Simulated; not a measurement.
# ZrO2: the cost of one run

Method: DFT, PBE, plane-wave PAW, default files, scalar-relativistic, as far as a step names no other.

## 1. The structure to begin with

The structure is orthorhombic, space group Pbca (No. 61). The conventional cell has a = 5.219 Å, b = 5.310 Å, c = 10.216 Å, α = 90.00°, β = 90.00°, γ = 90.00°. Zr (site symmetry 1) has 7 O at 2.06 to 2.23 Å as nearest neighbours. Around O (site symmetry 1) lie 3 Zr at 2.06 to 2.15 Å. Around O (site symmetry 1) lie 4 Zr at 2.19 to 2.23 Å.

Coordinates:

```cif
data_structure
_symmetry_space_group_name_H-M 'P 1'
_symmetry_Int_Tables_number 1
_cell_length_a 5.2188
_cell_length_b 5.3104
_cell_length_c 10.2164
_cell_angle_alpha 90.000
_cell_angle_beta 90.000
_cell_angle_gamma 90.000
_cell_volume 283.14
loop_
_atom_site_label
_atom_site_type_symbol
_atom_site_fract_x
_atom_site_fract_y
_atom_site_fract_z
_atom_site_occupancy
Zr1 Zr 0.54094 0.84118 0.13815 1
Zr2 Zr 0.95906 0.34118 0.13815 1
Zr3 Zr 0.45906 0.34118 0.36185 1
Zr4 Zr 0.04094 0.84118 0.36185 1
Zr5 Zr 0.95906 0.15882 0.63815 1
Zr6 Zr 0.54094 0.65882 0.63815 1
Zr7 Zr 0.45906 0.15882 0.86185 1
Zr8 Zr 0.04094 0.65882 0.86185 1
O1 O 0.83463 0.66987 0.03380 1
O2 O 0.66537 0.16987 0.03380 1
O3 O 0.24891 0.08711 0.22457 1
O4 O 0.25109 0.58711 0.22457 1
O5 O 0.74891 0.08711 0.27543 1
O6 O 0.75109 0.58711 0.27543 1
O7 O 0.16537 0.16987 0.46620 1
O8 O 0.33463 0.66987 0.46620 1
O9 O 0.66537 0.33013 0.53380 1
O10 O 0.83463 0.83013 0.53380 1
O11 O 0.24891 0.41289 0.72457 1
O12 O 0.25109 0.91289 0.72457 1
O13 O 0.74891 0.41289 0.77543 1
O14 O 0.75109 0.91289 0.77543 1
O15 O 0.16537 0.33013 0.96620 1
O16 O 0.33463 0.83013 0.96620 1
```

## 2. Gradients at the starting positions

input.yaml

```yaml
crystal:
  lattice:
    - [5.21884202, 0.0, 0.0]
    - [0.0, 5.31038101, 0.0]
    - [0.0, 0.0, 10.21635077]
  atoms:
    - { symbol: Zr, position: [0.54093797, 0.84118113, 0.13815356] }
    - { symbol: Zr, position: [0.95906203, 0.34118113, 0.13815356] }
    - { symbol: Zr, position: [0.45906203, 0.34118113, 0.36184644] }
    - { symbol: Zr, position: [0.04093797, 0.84118113, 0.36184644] }
    - { symbol: Zr, position: [0.95906203, 0.15881887, 0.63815356] }
    - { symbol: Zr, position: [0.54093797, 0.65881887, 0.63815356] }
    - { symbol: Zr, position: [0.45906203, 0.15881887, 0.86184644] }
    - { symbol: Zr, position: [0.04093797, 0.65881887, 0.86184644] }
    - { symbol: O, position: [0.8346344, 0.66986895, 0.03380397] }
    - { symbol: O, position: [0.6653656, 0.16986895, 0.03380397] }
    - { symbol: O, position: [0.24891431, 0.08711387, 0.22457427] }
    - { symbol: O, position: [0.25108569, 0.58711387, 0.22457427] }
    - { symbol: O, position: [0.74891431, 0.08711387, 0.27542573] }
    - { symbol: O, position: [0.75108569, 0.58711387, 0.27542573] }
    - { symbol: O, position: [0.1653656, 0.16986895, 0.46619603] }
    - { symbol: O, position: [0.3346344, 0.66986895, 0.46619603] }
    - { symbol: O, position: [0.6653656, 0.33013105, 0.53380397] }
    - { symbol: O, position: [0.8346344, 0.83013105, 0.53380397] }
    - { symbol: O, position: [0.24891431, 0.41288613, 0.72457427] }
    - { symbol: O, position: [0.25108569, 0.91288613, 0.72457427] }
    - { symbol: O, position: [0.74891431, 0.41288613, 0.77542573] }
    - { symbol: O, position: [0.75108569, 0.91288613, 0.77542573] }
    - { symbol: O, position: [0.1653656, 0.33013105, 0.96619603] }
    - { symbol: O, position: [0.3346344, 0.83013105, 0.96619603] }
kpoints:
  mp_grid: { grid: [5, 5, 3] }
scf:
  occupations: { method: fermi_dirac, width: 0.02 }
hamiltonian:
  xc: pbe
  pseudopotentials: { kind: paw }
output:
  forces: true
  stress: true
  populations: true
  efg:
    quadrupole_moments_barn: { Zr: -0.176, O: -0.02558 }
    contact_densities: true
```

Started as:

```console
$ dft run input.yaml --threads 1 --pin off --max-ram 2560MiB --backend cpu --events-out ev --progress --plain --runs-dir out
```

What time and memory should one allow on 1 thread of AMD EPYC 9R45 (Zen 5), shared host?

About 21 s, with a peak of 0.95 GiB.
